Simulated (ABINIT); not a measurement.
# CuO (Cc) in ABINIT: equation of state

Aim: energy against volume of CuO in PBE, for its equilibrium volume and stiffness.

Program: ABINIT 10.8.3 (patched build). These are calculated values, not measurements. Logs are shortened: lines on timing, memory, paths and dates and some standing lists are left out, and cuts for length are marked. The log counts tension as positive stress, the text compression.

### 1 The structure

Symmetry: Cc, No. 9, monoclinic system. The conventional cell has a = 4.689 Å, b = 3.427 Å, c = 5.132 Å, α = 90.00°, β = 99.65°, γ = 90.00°. Around Cu (site symmetry 1) lie 4 O at 1.91 to 2.02 Å. O (site symmetry 1) is surrounded by 4 Cu at 1.91 to 2.02 Å.

### 2 Equation of state, PBE

File run.abi:

```
# Datasets: one volume each
ndtset 7
scalecart1 3*0.9795861087
scalecart2 3*0.9864848297
scalecart3 3*0.9932883884
scalecart4 3*1.0000000000
scalecart5 3*1.0066227096
scalecart6 3*1.0131594038
scalecart7 3*1.0196128224

# Pseudopotentials
pp_dirpath "./"
pseudos "Cu.GGA_PBE-JTH.xml, O.GGA_PBE-JTH.xml"

# Structure
acell 2.903983719 2.903983719 5.1321022982 Angstrom
rprim
     0.8073908076    -0.5900170200     0.0000000000
     0.8073908076     0.5900170200     0.0000000000
    -0.1676798045     0.0000000000     0.9858415102
ntypat 2
znucl 29 8
natom 4
typat 1 1 2 2
xred
     0.0032000000     0.4968000000     0.0000000000
     0.4968000000     0.0032000000     0.5000000000
     0.5714000000     0.4056000000     0.2537000000
     0.4056000000     0.5714000000     0.7537000000
chkprim 0
chksymtnons 0
tolsym 1.0e-6

# Plane-wave basis
ecut 707.496042 eV
pawecutdg 48.0
pawxcdev 0

# k points
kptopt 1
ngkpt 10 10 5
nshiftk 1
shiftk 0.0 0.0 0.0

# Exchange and correlation
ixc 11

# Bands and occupations
nband 30
occopt 3
tsmear 0.05 eV

# SCF cycle
nstep 100
tolvrs 1.0e-9

# Output
iomode 3
prtwf 0
prtden 0
prteig 0
prtebands 0
```

Potentials or basis: JTH PAW PBE v2.0.

On the command line:

```sh
> mpirun --bind-to none -np 4 abinit run.abi > log 2>&1
```

run.abo:

```text
.Version 10.8.3 of ABINIT
 DATASET    1 : space group Cc (#  9); Bravais mC (1-face-center monocl.)
================================================================================
 Values of the parameters that define the memory need for DATASET  1.
     intxc =       0    ionmov =       0      iscf =      17    lmnmax =      18
     lnmax =       6     mgfft =      45  mpssoang =       3    mqgrid =    3001
     natom =       4  nloc_mem =       2    nspden =       1   nspinor =       1
    nsppol =       1      nsym =       2    n1xccc =       1    ntypat =       2
    occopt =       3   xclevel =       2
       mpw =        1651          nfft =       32805          nkpt =         141
Pmy_natom=         1
 PAW method is used; the additional fine FFT grid is defined by:
   mgfftf=        60    nfftf =     77760
================================================================================
================================================================================
[... 77 lines left out ...]
================================================================================
 Values of the parameters that define the memory need for DATASET  7.
     intxc =       0    ionmov =       0      iscf =      17    lmnmax =      18
     lnmax =       6     mgfft =      48  mpssoang =       3    mqgrid =    3041
     natom =       4  nloc_mem =       2    nspden =       1   nspinor =       1
    nsppol =       1      nsym =       2    n1xccc =       1    ntypat =       2
    occopt =       3   xclevel =       2
       mpw =        1869          nfft =       34992          nkpt =         141
Pmy_natom=         1
 PAW method is used; the additional fine FFT grid is defined by:
   mgfftf=        64    nfftf =     82944
================================================================================
================================================================================

--------------------------------------------------------------------------------
------------- Echo of variables that govern the present computation ------------
--------------------------------------------------------------------------------
 -outvars: echo values of preprocessed input variables --------
            acell      5.4877339030E+00  5.4877339030E+00  9.6982677937E+00 Bohr
              amu      6.35460000E+01  1.59994000E+01
          chkprim           0
      chksymtnons           0
             ecut      2.60000000E+01 Hartree
                       outvar_i_n : Printing only first  50 k-points.
              ixc          11
           jdtset        1    2    3    4    5    6    7
                       outvar_i_n : Printing only first  50 k-points.
         kptrlatt       10    0    0      0   10    0      0    0    5
          kptrlen1     4.75014420E+01
          kptrlen2     4.78359703E+01
          kptrlen3     4.81658839E+01
          kptrlen4     4.84913390E+01
          kptrlen5     4.88124830E+01
          kptrlen6     4.91294561E+01
          kptrlen7     4.94423910E+01
            natom           4
            nband          30
           ndtset           7
            ngfft1         27      27      45
            ngfft2         27      27      45
            ngfft3         27      27      48
            ngfft4         27      27      48
            ngfft5         27      27      48
            ngfft6         27      27      48
            ngfft7         27      27      48
          ngfftdg1         36      36      60
          ngfftdg2         36      36      60
          ngfftdg3         36      36      64
          ngfftdg4         36      36      64
          ngfftdg5         36      36      64
          ngfftdg6         36      36      64
          ngfftdg7         36      36      64
             nkpt         141
            nstep         100
             nsym           2
           ntypat           2
                       prtocc : prtvol=0, do not print more k-points.
           occopt           3
        pawecutdg      4.80000000E+01 Hartree
         pawxcdev           0
           prtden           0
        prtebands           0
           prteig           0
            prtwf           0
            rprim1     7.9090881942E-01 -5.7797247669E-01  0.0000000000E+00
                       7.9090881942E-01  5.7797247669E-01  0.0000000000E+00
                      -1.6425680720E-01  0.0000000000E+00  9.6571664877E-01
            rprim2     7.9647878334E-01 -5.8204283949E-01  0.0000000000E+00
                       7.9647878334E-01  5.8204283949E-01  0.0000000000E+00
                      -1.6541358339E-01  0.0000000000E+00  9.7251769430E-01
            rprim3     8.0197191409E-01 -5.8605705492E-01  0.0000000000E+00
                       8.0197191409E-01  5.8605705492E-01  0.0000000000E+00
                      -1.6655440278E-01  0.0000000000E+00  9.7922492488E-01
            rprim4     8.0739080760E-01 -5.9001702000E-01  0.0000000000E+00
                       8.0739080760E-01  5.9001702000E-01  0.0000000000E+00
                      -1.6767980450E-01  0.0000000000E+00  9.8584151020E-01
            rprim5     8.1273792245E-01 -5.9392453138E-01  0.0000000000E+00
                       8.1273792245E-01  5.9392453138E-01  0.0000000000E+00
                      -1.6879029915E-01  0.0000000000E+00  9.9237045223E-01
            rprim6     8.1801558926E-01 -5.9778129222E-01  0.0000000000E+00
                       8.1801558926E-01  5.9778129222E-01  0.0000000000E+00
                      -1.6988637076E-01  0.0000000000E+00  9.9881459672E-01
            rprim7     8.2322602012E-01 -6.0158891903E-01  0.0000000000E+00
                       8.2322602012E-01  6.0158891903E-01  0.0000000000E+00
                      -1.7096847873E-01  0.0000000000E+00  1.0051766447E+00
          spgroup           9
           tolsym      1.00000000E-06
           tolvrs      1.00000000E-09
           tsmear      1.83746611E-03 Hartree
            typat      1  1  2  2
           useylm           1
                       outvars : Printing only first  50 k-points.
           xangst1     1.1483931674E+00  8.2846942613E-01  0.0000000000E+00
                       7.2690179854E-01 -8.2846942613E-01  2.4780783163E+00
                       2.0300955285E+00 -2.7828247741E-01  1.2573769377E+00
                       1.6086041597E+00  2.7828247741E-01  3.7354552540E+00
           xangst2     1.1564807097E+00  8.3430391008E-01  0.0000000000E+00
                       7.3202099394E-01 -8.3430391008E-01  2.4955301470E+00
                       2.0443924469E+00 -2.8024227774E-01  1.2662319966E+00
                       1.6199327312E+00  2.8024227774E-01  3.7617621436E+00
           xangst3     1.1644566908E+00  8.4005791202E-01  0.0000000000E+00
                       7.3706957417E-01 -8.4005791202E-01  2.5127412437E+00
                       2.0584921509E+00 -2.8217504419E-01  1.2749649071E+00
                       1.6311050342E+00  2.8217504419E-01  3.7877061508E+00
           xangst4     1.1723248801E+00  8.4573415116E-01  0.0000000000E+00
                       7.4204992505E-01 -8.4573415116E-01  2.5297197401E+00
                       2.0724013035E+00 -2.8408169016E-01  1.2835797961E+00
                       1.6421263485E+00  2.8408169016E-01  3.8132995362E+00
           xangst5     1.1800888473E+00  8.5133520284E-01  0.0000000000E+00
[... 24 lines left out ...]
                       1.4022711301E+00 -1.5982059210E+00  4.7804774841E+00
                       3.9162708866E+00 -5.3683659178E-01  2.4256142754E+00
                       3.1031690627E+00  5.3683659178E-01  7.2060917595E+00
            xcart5     2.2300447257E+00  1.6087903747E+00  0.0000000000E+00
                       1.4115579646E+00 -1.6087903747E+00  4.8121371982E+00
                       3.9422072114E+00 -5.4039190463E-01  2.4416784144E+00
                       3.1237204503E+00  5.4039190463E-01  7.2538156125E+00
            xcart6     2.2445259412E+00  1.6192373581E+00  0.0000000000E+00
                       1.4207241821E+00 -1.6192373581E+00  4.8433857176E+00
                       3.9678066765E+00 -5.4390104127E-01  2.4575339131E+00
                       3.1440049175E+00  5.4390104127E-01  7.3009196307E+00
            xcart7     2.2588226702E+00  1.6295512499E+00  0.0000000000E+00
                       1.4297736247E+00 -1.6295512499E+00  4.8742361399E+00
                       3.9930800119E+00 -5.4736547252E-01  2.4731874174E+00
                       3.1640309664E+00  5.4736547252E-01  7.3474235573E+00
             xred      3.2000000000E-03  4.9680000000E-01  0.0000000000E+00
                       4.9680000000E-01  3.2000000000E-03  5.0000000000E-01
                       5.7140000000E-01  4.0560000000E-01  2.5370000000E-01
                       4.0560000000E-01  5.7140000000E-01  7.5370000000E-01
            znucl       29.00000    8.00000

================================================================================

 chkinp: Checking input parameters for consistency, jdtset=   1.

 chkinp: Checking input parameters for consistency, jdtset=   2.
[... 52 lines left out ...]
- pspini: atom type   2  psp file is ./O.GGA_PBE-JTH.xml
 Pseudopotential format is: paw10
 basis_size (lnmax)=  4 (lmn_size=  8), orbitals=   0   0   1   1
 Spheres core radius: rc_sph= 1.41465230
 Shapefunction is SIN type: shapef(r)=[sin(pi*r/rshp)/(pi*r/rshp)]**2
 Radius for shape functions =  1.20231231
 Compensation charge density is not taken into account in XC energy/potential

   4.18034755E+03                                ecore*ucvol(ha*bohr**3)
--------------------------------------------------------------------------------

[... 1469 lines left out ...]
-Cartesian components of stress tensor (GPa)         [Pressure= -4.1065E+00 GPa]
- sigma(1 1)=  4.71293346E+00  sigma(3 2)=  0.00000000E+00
- sigma(2 2)=  1.15280211E+00  sigma(3 1)=  3.74270190E-01
- sigma(3 3)=  6.45375799E+00  sigma(2 1)=  0.00000000E+00

== END DATASET(S) ==============================================================
================================================================================

 -outvars: echo values of variables after computation  --------
            acell      5.4877339030E+00  5.4877339030E+00  9.6982677937E+00 Bohr
           etotal1    -4.2814027449E+02
           etotal2    -4.2814342982E+02
           etotal3    -4.2814570040E+02
           etotal4    -4.2814718315E+02
           etotal5    -4.2814796074E+02
           etotal6    -4.2814810736E+02
           etotal7    -4.2814768840E+02
            fcart1    -1.5463025372E-02  9.1449489805E-03  6.1351396270E-03
                      -1.5463025372E-02 -9.1449489805E-03  6.1351396270E-03
                       1.5463025372E-02  1.7709364508E-03 -6.1351396270E-03
                       1.5463025372E-02 -1.7709364508E-03 -6.1351396270E-03
            fcart2    -1.4374258858E-02  8.3727159753E-03  5.6537448416E-03
                      -1.4374258858E-02 -8.3727159753E-03  5.6537448416E-03
                       1.4374258858E-02  3.2443473351E-03 -5.6537448416E-03
                       1.4374258858E-02 -3.2443473351E-03 -5.6537448416E-03
            fcart3    -1.3358447066E-02  7.6222888346E-03  5.2621207274E-03
                      -1.3358447066E-02 -7.6222888346E-03  5.2621207274E-03
[... 66 lines left out ...]
                       7.4204992505E-01 -8.4573415116E-01  2.5297197401E+00
                       2.0724013035E+00 -2.8408169016E-01  1.2835797961E+00
                       1.6421263485E+00  2.8408169016E-01  3.8132995362E+00
           xangst5     1.1800888473E+00  8.5133520284E-01  0.0000000000E+00
                       7.4696430621E-01 -8.5133520284E-01  2.5464733393E+00
                       2.0861262155E+00 -2.8596308069E-01  1.2920805724E+00
                       1.6530016744E+00  2.8596308069E-01  3.8385539116E+00
           xangst6     1.1877519766E+00  8.5686350836E-01  0.0000000000E+00
                       7.5181485966E-01 -8.5686350836E-01  2.5630093436E+00
                       2.0996728691E+00 -2.8782003583E-01  1.3004709410E+00
                       1.6637357522E+00  2.8782003583E-01  3.8634802846E+00
           xangst7     1.1953174797E+00  8.6232138486E-01  0.0000000000E+00
                       7.5660361844E-01 -8.6232138486E-01  2.5793346841E+00
                       2.1130469422E+00 -2.8965333389E-01  1.3087544187E+00
                       1.6743330809E+00  2.8965333389E-01  3.8880891028E+00
             xred      3.2000000000E-03  4.9680000000E-01  0.0000000000E+00
                       4.9680000000E-01  3.2000000000E-03  5.0000000000E-01
                       5.7140000000E-01  4.0560000000E-01  2.5370000000E-01
                       4.0560000000E-01  5.7140000000E-01  7.5370000000E-01
 Calculation completed.
```

Wall time 9 min (4 MPI ranks of Arm Neoverse V2, shared host); peak memory 0.68 GiB.

Results:

* Equilibrium volume: 10.52 Å³/atom
* Bulk modulus at fixed shape and positions: 161 GPa
* Pressure derivative of the bulk modulus: 4.7

Energy against volume, from the lowest point:
```tsv
volume (Å³/atom)	energy (meV/atom)
9.553	53.29
9.756	31.82
9.959	16.37
10.163	6.29
10.366	1.00
10.569	0.00
10.772	2.85
```

Caveat: pressures at fixed basis lie under the slope of the energies; the cell was scaled at fixed shape and fractional positions, which overstates the stiffness of a crystal with free parameters, most of all of layers and chains; the run has no spin polarisation.
